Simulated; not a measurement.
Debugging a convergence test of the plane-wave cutoff of C, space group Fd-3m (Python API).

The cells in order, each with its output:

In [1]:
```python
import dft as az
```

In [2]:
```python
xtal = (
    az.Lattice.from_parameters(2.522066, 2.522066, 6.177775, alpha=90, beta=90, gamma=120)
    .space_group(166)
    .atom('C', [0.0, 0.0, 0.054157])
    .primitive()
)
```

In [3]:
```python
len(xtal.resolved().sites)
```
```text
Traceback (most recent call last):
  File "<cell 3>", line 1, in <module>
    len(xtal.resolved().sites)
        ~~~~~~~~~~~~~^^
  ...
dft.RefusalError: atom 0 (C), typed at [0.0, 0.0, 0.054157], under R-3m (ITA 166) and `crystal.symmetry.snap_tolerance` 1e-3: an operation of the group carries it to [0.0, 0.0, 0.945843], 6.69e-1 Å away: too near for a second atom (under 0.76 Å) and too far for the same one. 0.76 Å is the covalent radius of C. Of the special positions beside it, each tried at its point nearest the atom, the nearest that can be laid is [0.0, 0.0, 0.0], which is 3a in the setting that is read, 5.42e-2 of a cell edge away: if it is meant, type `position: [0.0, 0.0, 0.0]`. Atoms can always be listed one by one, without `crystal.space_group`, `crystal.setting` and `crystal.reduce_to_primitive`.
```

Why does it end like this?

The fault: Cartesian positions are read as fractions. Mended:

```diff
--- before
+++ after
@@
 xtal = (
-    az.Lattice.from_parameters(2.522066, 2.522066, 6.177775, alpha=90, beta=90, gamma=120)
-    .space_group(166)
-    .atom('C', [0.0, 0.0, 0.054157])
+    az.Lattice.fcc(3.56674)
+    .space_group(227, origin_choice=1)
+    .atom('C', [0.0, 0.0, 0.5])
     .primitive()
```

Notebook, run cell by cell (the value of a cell's last expression is shown):

(earlier cells as before)

**Cell 2**
```python
xtal = (
    az.Lattice.fcc(3.56674)
    .space_group(227, origin_choice=1)
    .atom('C', [0.0, 0.0, 0.5])
    .primitive()
)
```

**Cell 3**
```python
len(xtal.resolved().sites)
```
Output:
```text
2
```

**Cell 4**
```python
calculation = xtal.calculation()
calculation = calculation.functional('PBEsol', dispersion='d3bjatm')
calculation = calculation.kpoints(10, 10, 10)
calculation = calculation.occupations('Fixed')
calculation = calculation.scf(max_iterations=100)
```

**Cell 5**
```python
rows = []
for value in [250, 300, 350, 400, 450, 500]:
    summary = calculation.basis(value).run().report
    rows.append((value, summary['free_energy_ev'] / len(summary['lattice']['sites']), summary['n_iterations'], summary['n_pw']))
```
Output:
```text
DeckWarning: basis.ecutwfc = 250 eV is below the records' recommended 420 eV, and the density's cutoff is lower with it unless basis.ecutrho_ratio is high enough to keep the records' density cutoff: compare with a run at a higher cutoff
DeckWarning: basis.ecutwfc = 300 eV is below the records' recommended 420 eV, and the density's cutoff is lower with it unless basis.ecutrho_ratio is high enough to keep the records' density cutoff: compare with a run at a higher cutoff
DeckWarning: basis.ecutwfc = 350 eV is below the records' recommended 420 eV, and the density's cutoff is lower with it unless basis.ecutrho_ratio is high enough to keep the records' density cutoff: compare with a run at a higher cutoff
DeckWarning: basis.ecutwfc = 400 eV is below the records' recommended 420 eV, and the density's cutoff is lower with it unless basis.ecutrho_ratio is high enough to keep the records' density cutoff: compare with a run at a higher cutoff
```

**Cell 6**
```python
print(' cutoff (eV)   F/atom (eV)    iterations   plane waves')
for row in rows:
    print(f'{str(row[0]):>12s}  {row[1]:12.5f}  {row[2]:12d}  {row[3]:12d}')
```
Output:
```text
 cutoff (eV)   F/atom (eV)    iterations   plane waves
         250    -246.36762             6           113
         300    -246.67875             6           137
         350    -246.75496             6           169
         400    -246.77801             6           181
         450    -246.78410             6           259
         500    -246.78491             6           283
```

**Cell 7**
```python
for row in rows[:-1]:
    shift = 1000 * (row[1] - rows[-1][1])
    print(f'{row[0]}: {shift:+.2f} meV/atom' + ('  (within 5 meV)' if abs(shift) < 5 else ''))
```
Output:
```text
250: +417.29 meV/atom
300: +106.15 meV/atom
350: +29.94 meV/atom
400: +6.90 meV/atom
450: +0.80 meV/atom  (within 5 meV)
```

Reading the output:
- Warnings are shown shortened and without file and line.
- Shifts are counted from the last row, which is itself no proven limit.
- The whole script took 9.1 s on 1 thread of Arm Neoverse V2, on a shared host, peak memory 0.29 GiB.
